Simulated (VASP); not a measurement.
## HfSeS: equation of state with PBE

Crystal: HfSeS.

```xyz
3
Lattice="3.7020 0.0000 0.0000 -1.8510 3.2061 0.0000 0.0000 0.0000 6.2832" Properties=species:S:1:pos:R:3 pbc="T T T"
Hf    0.0000    0.0000    6.2085
Se    0.0000    2.1374    1.5236
S     1.8510    1.0687    4.8342
```

The cell comes from a database or a generator and needn't be the stable form of this composition.

- Program: VASP 6.6.1
- Task: equation of state
- Functional: PBE
- Potentials or basis: VASP PAW PBE potentials, release 64 (Hf_pv, Se, S)
- Cutoff: 520 eV
- k mesh: 8 × 8 × 5
- Occupations: fermi-dirac, width 0.05 eV
- Spin: no spin polarisation

| Property | Result |
| --- | --- |
| Equilibrium volume | 25.27 Å³/atom |
| Bulk modulus at fixed shape and positions | 83 GPa |
| Pressure derivative of the bulk modulus | 4.1 |

Energy against volume, from the lowest point:
```tsv
volume (Å³/atom)	energy (meV/atom)
23.367	42.55
23.864	22.40
24.361	9.01
24.858	1.74
25.355	0.00
25.853	3.27
26.350	11.07
```

All runs of the series together: 3.7 min on 1 thread of AMD EPYC 9R45 (Zen 5), with other jobs on the host.

Caveat: the cell was scaled at fixed shape and fractional positions, which overstates the stiffness of a crystal with free parameters, most of all of layers and chains; this functional lacks dispersion, which binds the layers, so the pressure and a relaxed spacing across them are unreliable. Spin-orbit coupling is left out, which matters for the levels of Hf.
